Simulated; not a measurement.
Runs of the program on Co2Ge. The structure is hexagonal, space group P6_3/mmc (No. 194). Conventional cell: a = 4.005 Å, b = 4.005 Å, c = 5.015 Å, α = 90.00°, β = 90.00°, γ = 120.00°. Ge (site symmetry -6m2) has 11 Co at 2.31 to 2.63 Å as nearest neighbours. Co (site symmetry -6m2) has 5 Ge at 2.31 to 2.51 Å and 6 Co at 2.63 Å as nearest neighbours. Co (site symmetry -3m) has 8 Co at 2.51 to 2.63 Å and 6 Ge at 2.63 Å as nearest neighbours. The cell is a database's computed one.

| spin | fixed moment (μB) | pressure (GPa) | moment (μB) |
| --- | --- | --- | --- |
| collinear, ferromagnetic start | 12.0 | 35.0 | 12.00 |
| collinear, ferromagnetic start | 4.0 | (b) | 4.00 |
| collinear, program default start | 0.0 | -9.5 | 0.00 |
| collinear, ferromagnetic start | 8.0 | 10.8 | 8.00 |
| collinear, ferromagnetic start | 10.0 | (a) | 10.00 |
| collinear, ferromagnetic start | 16.0 | 65.5 | 16.00 |
| collinear, ferromagnetic start | 6.0 | 1.3 | 6.00 |
| collinear, ferromagnetic start | 2.0 | -8.2 | 2.00 |

Alike in all rows: task single point; level PBEsol; potentials or basis built-in PAW; cell as given; k mesh 7 × 7 × 5; cutoff (eV) 420; smearing fermi-dirac 0.05 eV.

Task: Estimate the missing entries.

Result: (a) 22.4; (b) -4.6.

Caveats: the total moment is fixed, so each spin has its own Fermi level; the PAW data sets come from PBE, with cores solved anew for the run's functional, which leaves a small shift of forces and pressure; the thresholds are loose for stress; the pressure on the cell as given is tens of GPa (some runs).

Run times: 8 timed runs behind this (PBEsol single point; inputs of 6 atoms) took 4.1 to 12 s of wall time each (median 9.2 s), on 2 threads of Arm Neoverse V2. Launch command: `dft run input.yaml --threads 2 --pin off --max-ram 5632MiB --backend cpu --events-out ev --progress --plain --runs-dir out`. The hosts were shared, and the program was a development build.
